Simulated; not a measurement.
# PtS2 (P-3m1): settings compared

One crystal, PtS2, is run at these levels: PBE, LDA; tasks: band structure.

Everything below comes from runs of the program. Logs are shortened: lines on timing, memory, paths and dates and some standing lists are left out, and cuts for length are marked.

## 1. Starting point

The structure is trigonal, space group P-3m1 (No. 164). The conventional cell has a = 3.543 Å, b = 3.543 Å, c = 5.039 Å, α = 90.00°, β = 90.00°, γ = 120.00°. Pt (site symmetry -3m) has 6 S at 2.34 Å as nearest neighbours. Around S (site symmetry 3m) lie 3 Pt at 2.34 Å.

## 2. Band structure, PBE

Contents of input.yaml:

```yaml
crystal:
  lattice:
    - [3.5432, 0.0, 0.0]
    - [-1.7716, 3.0685012107, 0.0]
    - [0.0, 0.0, 5.0388]
  atoms:
    - { symbol: Pt, position: [0.0, 0.0, 0.0] }
    - { symbol: S, position: [0.6666666667, 0.3333333333, 0.773] }
    - { symbol: S, position: [0.3333333333, 0.6666666667, 0.227] }
hamiltonian:
  xc: pbe
  pseudopotentials: { kind: paw }
kpoints:
  mp_grid: { grid: [9, 9, 5] }
  band_path:
    path:
      - [[0.0, 0.0, 0.0], [0.5, 0.0, 0.0], [0.3333333333, 0.3333333333, 0.0], [0.0, 0.0, 0.0], [0.0, 0.0, 0.5], [0.5, 0.0, 0.5], [0.3333333333, 0.3333333333, 0.5], [0.0, 0.0, 0.5]]
      - [[0.5, 0.0, 0.5], [0.5, 0.0, 0.0]]
      - [[0.3333333333, 0.3333333333, 0.0], [0.3333333333, 0.3333333333, 0.5]]
    npoints: 14
scf:
  occupations: { method: fermi_dirac, width: 0.05 }
  n_extra_bands: 7
output:
  forces: true
  stress: true
  eigenvalues: true
  fatbands: false
  write_density: true
  write_potential: true
  elf: true
  volumetric_format: npy
```

Potentials or basis: built-in PAW.

Command:

```bash
$ dft run input.yaml --threads 2 --pin off --max-ram 5632MiB --backend cpu --events-out ev --progress --plain --runs-dir out
```

Output:

```text
Warning: RAYON_NUM_THREADS=2 ignored (pool sized by the plan → 2); use --threads N
scf.n_extra_bands = 7 over 15 filled bands (N_el = 30.0): the run solves 22 bands
Engine: dft, x86_64-unknown-linux-gnu
Pseudopotentials: kind: paw
Pseudopotential: Pt, paw, valence charge 18, recommended cutoff 420 eV (normal), Pt.paw
Pseudopotential: S, paw, valence charge 6, recommended cutoff 420 eV (normal), S.paw
Functional definition: PBE
  parameter kappa = 0.804
  parameter beta = 0.06672455060314922
  exchange = pbe_x(kappa = kappa, mu = beta*pi^2/3)
  correlation = pbe_c(beta = beta)
Crystal: 3 atoms, lattice volume = 54.783 Å³
Basis set: ecut = 420 eV, 1043 PW (Γ), exchange–correlation on 48×48×72 points (8 copies of the dense FFT grid, shifted against one another)
Bands: 22, of which v1, the nominal top of the filled ones, is band 15 counted from 1 (14 counted from 0)
Symmetry: 12 space group operations
Space group: P-3m1 (ITA 164), of the structure as read, at distance tolerance 3.8e-5 Å
k-points: 50 of 405
Non-local potential: Pt, projectors of the file, l = 0: 3, l = 1: 2, l = 2: 2, l = 3: 1
Non-local potential: S, projectors of the file, l = 0: 2, l = 1: 2, l = 2: 2
PAW form: soft (Blöchl's): semilocal exchange-correlation on the pseudo side does not see the compensation charge
PAW one-centre angular grid: Pt, 590 points (default); XC on 64 Gauss nodes
PAW one-centre angular grid: S, 110 points (default); XC on 64 Gauss nodes
Initial density: superposition of atomic densities (neutral atoms: chi_scale 0, normalization atom), corrected by the library's trained network
Initial wavefunctions: pseudopotential atomic-orbital guess
Functional: x = pbe(κ = 0.804, μ = 0.2195149727645171), c = pbe(β = 0.06672455060314922)
SCF iter   1: F=—  HF=-14328.057974 eV  |F-HF|=—  |Δ(HF+E_count)|=         —  Δρ=3.34e-3  dr2=6.08e-3  ethr=1.77e-3  ⟨swp⟩=5.8  Hψ=5688  notcnv=0  defer=33
preconditioner: auto → Resta (q_TF=auto, 2.468 Å⁻¹)  ε∞=4.8  [insulator: Δε(μ)=1.017 eV  Ē_g=12.108 eV  σ=0.050 eV  W_gap=1.00  n_scr=20 (ndim 8)  ℏωp=23.5 eV  f_vac=0.021  D(μ)=0.00/eV (n_scr^D=0)  ε∞_Penn≈4.8]
SCF iter   2: F=—  HF=-14328.057608 eV  |F-HF|=—  |Δ(HF+E_count)|=   3.66e-4  Δρ=1.73e-3  dr2=2.01e-3  ethr=2.03e-5  ⟨swp⟩=2.2  Hψ=1744  notcnv=0  defer=45
SCF iter   3: F=—  HF=-14328.057674 eV  |F-HF|=—  |Δ(HF+E_count)|=   6.64e-5  Δρ=4.66e-4  dr2=1.54e-4  ethr=6.71e-6  ⟨swp⟩=2.0  Hψ=1648  notcnv=0  defer=45
SCF iter   4: F=—  HF=-14328.057657 eV  |F-HF|=—  |Δ(HF+E_count)|=   1.71e-5  Δρ=1.92e-4  dr2=1.97e-5  ethr=5.14e-7  ⟨swp⟩=2.4  Hψ=1376  notcnv=0  defer=45
SCF iter   5: F=—  HF=-14328.057684 eV  |F-HF|=—  |Δ(HF+E_count)|=   2.71e-5  Δρ=8.18e-5  dr2=4.98e-6  ethr=6.55e-8  ⟨swp⟩=2.0  Hψ=1466  notcnv=0  defer=45
SCF iter   6: F=—  HF=-14328.057685 eV  |F-HF|=—  |Δ(HF+E_count)|=   3.49e-7  Δρ=2.51e-5  dr2=5.49e-7  ethr=1.66e-8  ⟨swp⟩=2.3  Hψ=1517  notcnv=0  defer=45
SCF iter   7: F=-14328.057685 eV  HF=-14328.057685 eV  |F-HF|=1.27e-8  |Δ(HF+E_count)|=   1.96e-7  Δρ=3.23e-6  dr2=4.46e-9  ethr=3.33e-10  ⟨swp⟩=13.9  Hψ=8175  notcnv=0
SCF 1 converged in 7 iterations: F = -14328.057685 eV  dr2 = 4.46e-9
NSCF: frozen V_eff on 129 k-points
SCF converged after 7 iterations
Free energy (F): -14328.057685 eV
Harris-Foulkes:  -14328.057685 eV  (|F-HF|=1.27e-8)
Internal energy: -14328.057681 eV  (E = F + TS)
E sigma→0 (E₀):  -14328.057683 eV
Entropy (-TS):   -0.000004 eV (-0.001 meV/atom)
Fermi energy:    11.452763 eV
--- Per-component energies (eV) ---
  E_band       = -320.280160
  E_kinetic    = 855.116539
  E_local      = -3139.943447  (includes V_loc(G=0)·N_el)
  E_nonlocal   = 255.086260
  E_hartree    = 1243.845007
  E_xc         = -457.839999
  E_vxc        = -480.233366  (∫ρ·V_xc dr)
  E_paw        = -10654.117855  (= ΣΔE_a)
  E_vpaw       = -297.994679  (= ΣTr[D̂ρ^β])
  E_aug_tail   = 0.000189  (compensation charges beyond the density's cutoff)
  E_ewald      = -2430.204375
  E_smearing   = -0.000004  (= −TS)
  E_closure    = 0.000000  (closes the sum)
  Σ components = -14328.057685   (vs F -14328.057685, Δ=0.00e0)
--- Forces (eV/Å), atoms counted from 1 ---
  atom   1  Pt    -0.00000000     0.00000000     0.00000000
  atom   2  S      0.00000000    -0.00000000    -1.25653198
  atom   3  S     -0.00000000     0.00000000     1.25653198
  max |Σ_I F_I| component: 4.63e-18 eV/Å
--- Stress (GPa, compression-positive) ---
       12.180327       0.000000       0.000000
        0.000000      12.180327       0.000000
       -0.000000       0.000000      10.421321
  P = ⅓ Tr σ = 11.5940 GPa (115.940 kbar)
--- Band table (eV; the first three rows and the last of 50) ---
  k-point 0: bands = ["-88.5568", "-42.8296", "-42.8296", "-42.6485", "-4.6098", "-1.3517", "3.9164", "3.9164", "4.0535", "6.9794", "6.9794", "9.1793", "9.8213", "9.8213", "10.8438", "13.4286", "13.4286", "15.7403", "16.7294", "18.8135", "18.8135", "22.9034"]
  k-point 1: bands = ["-88.5568", "-42.8296", "-42.8296", "-42.6486", "-4.5246", "-1.5922", "3.9233", "3.9233", "4.4499", "6.9713", "6.9713", "9.0365", "9.7547", "9.7547", "10.5071", "13.5861", "13.5861", "15.8614", "17.3342", "18.7239", "18.7239", "22.0352"]
  k-point 2: bands = ["-88.5568", "-42.8296", "-42.8296", "-42.6486", "-4.3631", "-1.9753", "3.9346", "3.9346", "5.1756", "6.9587", "6.9587", "8.5932", "9.6521", "9.6521", "10.1129", "13.8547", "13.8547", "16.3016", "18.1745", "18.5366", "18.5366", "20.7464"]
  k-point 49: bands = ["-88.5563", "-42.8463", "-42.8463", "-42.6452", "-2.3083", "-2.3083", "4.4084", "4.4197", "4.4197", "6.5653", "6.5653", "7.3446", "7.5437", "9.1200", "9.1200", "13.0730", "13.0730", "18.0163", "18.9086", "19.2139", "19.2139", "21.5379"]
```

Wall time 2.6 s (2 threads of Intel Xeon Platinum 8259CL at 2.50GHz (Skylake/Cascade Lake), shared host); peak memory 0.42 GiB.

Results:

| Property | Result |
| --- | --- |
| Free energy | -14328.0577 eV |
| Pressure | 11.6 GPa |
| Largest force | 1.257 eV/Å |
| Band gap on the k mesh | 1.02 eV, indirect (least direct gap 1.07 eV) |
| Band gap along the path | 1.02 eV, indirect (least direct gap 1.54 eV) |

Forces on the atoms (eV/Å):
```
Pt   0.000  0.000  0.000
S    0.000  0.000 -1.257
S    0.000  0.000  1.257
```

Stress tensor (GPa, compression positive):
```
12.18  0.00  0.00
 0.00 12.18  0.00
 0.00  0.00 10.42
```

Levels at the corners of the path, in eV from the valence-band top:
```tsv
point	band 13	band 14	band 15	band 16	band 17	band 18
Γ	-1.12	-1.12	-0.10	2.49	2.49	4.80
M	-3.20	-2.97	-2.31	1.81	2.87	5.53
K	-2.67	-1.46	-1.46	1.07	1.07	5.71
Γ	-1.12	-1.12	-0.10	2.49	2.49	4.80
A	-1.30	-1.30	-0.87	2.96	2.96	5.47
L	-3.08	-2.69	-1.34	2.12	2.39	5.40
H	-3.52	-1.85	-1.85	2.26	2.26	7.26
A	-1.30	-1.30	-0.87	2.96	2.96	5.47
L	-3.08	-2.69	-1.34	2.12	2.39	5.40
M	-3.20	-2.97	-2.31	1.81	2.87	5.53
K	-2.67	-1.46	-1.46	1.07	1.07	5.71
H	-3.52	-1.85	-1.85	2.26	2.26	7.26
```

Caveat: spin-orbit coupling is left out, which moves the levels of the heavy elements; forces of over 1 eV/Å show positions far from the minimum, so gaps and moduli don't describe the material at rest.

[end of part 1 of 2]
